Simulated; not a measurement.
Field gradients of K3NaSe2O8 from run to run

Cell of run 1: a structure deposited in the COD, taken as it stands.

Space group P-3m1 (No. 164); a = 5.9060, c = 7.5520 Å, γ = 120.00°.

```
site  Wyckoff  site symmetry       x       y       z
  K1       2d            3m.  0.3333  0.6667  0.8240
  K3       1b           -3m.  0.0000  0.0000  0.5000
  Na       1a           -3m.  0.0000  0.0000  0.0000
  Se       2d            3m.  0.3333  0.6667  0.2724
  O7       2d            3m.  0.3333  0.6667  0.4852
  O9       6i            .m.  0.1842  0.3685  0.1965
```

One atom of each set is listed.

Relaxed positions (PBE, cell held):

K1 (0.3333, 0.6667, 0.8351)
K3 (0.0000, 0.0000, 0.5000)
Na (0.0000, 0.0000, 0.0000)
Se (0.3333, 0.6667, 0.2780)
O7 (0.3333, 0.6667, 0.4958)
O9 (0.1807, 0.3615, 0.1982)

All runs are DFT with the program (plane waves and PAW, scalar-relativistic unless spin–orbit coupling is named, Γ-centred meshes, Fermi–Dirac smearing where given) in this cell.

Run 1: PBE, gradients read without the response of the cores, atoms as given; 420 eV, 5×5×3 k-points, smearing 0.02 eV.
Run 2: PBE, gradients read without the response of the cores, atoms relaxed; 420 eV, 5×5×3 k-points, smearing 0.02 eV.
Run 3: r2SCAN, gradients read without the response of the cores, at the relaxed atoms; 500 eV, 5×5×3 k-points, smearing 0.02 eV.

Q: What does each run give, and what moves the gradients most?

A: 

```csv
run,K3 V_zz (η),O7 V_zz (η),O9 V_zz (η)
1,-1.25 (0.00),16.48 (0.00),15.73 (0.01)
2,-1.49 (0.00),18.04 (0.00),17.15 (0.00)
3,-1.66 (0.00),18.59 (0.00),17.79 (0.00)
```

V_zz in 10²¹ V/m²; 3 of the 6 sets of like atoms are followed. Against run 1, the gradient tensors on these sites move by at most 1.56 in run 2 (O7), 2.12 in run 3 (O9). Taken one at a time, the positions of the atoms (as given or relaxed) move the tensors on these sites by up to 1.56 (largest principal value of the change, on O7), the functional (r2SCAN with its higher cutoff) by 0.65 (O9).

In runs 1, 3 the atoms aren't at the calculated equilibrium (largest force 1.8, 0.70 eV/Å). The cell isn't the equilibrium one in run 1 (calculated pressure 6 GPa), and the entry's cell may itself be off.

Run times: 3 timed runs behind this (inputs of 14 atoms) took 9.5 to 34 s of wall time each, on one thread of Intel Xeon 6975P-C (Granite Rapids). Launch command: `dft run input.yaml --threads 1 --pin off --max-ram 3072MiB --backend cpu --events-out ev --progress --plain --runs-dir out`. The hosts were shared, so the times are rough. The program was a development build.
